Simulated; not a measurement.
## Telling polymorphs of BaCrO₄ apart by Ba-137

Computed with an electronic-structure code: DFT, PBE, plane waves and PAW, scalar-relativistic, 420 eV cutoff. Q(Ba-137) = 236.0 mb, I = 3/2. The cells come from the Materials Project (computed, not necessarily observed phases), with the atoms as given. Calculated pressures reach 3 GPa in size and forces 0.3 eV/Å in them. Spin–orbit coupling is left out, which moves gradients at and beside heavy atoms (Ba) by some per cent and at some sites by far more.

Question: Rank the structures by their largest Ba-137 |C_Q|, smallest first.
A. Pnma, 24 atoms in the cell run; Ba site: 12 O at 2.75–3.31 Å
B. P2_12_12_1, 24 atoms in the cell run; Ba site: 11 O at 2.73–3.26 Å; also 1 O at 3.74 Å

Answer: B (37.2 MHz), A (46.7 MHz).

Timing: of two timed runs behind this, the shorter took 30 s of wall time and the longer 1.9 min, on one thread of Arm Neoverse V1 or Intel Xeon 6975P-C (Granite Rapids). Shared hosts; development build.
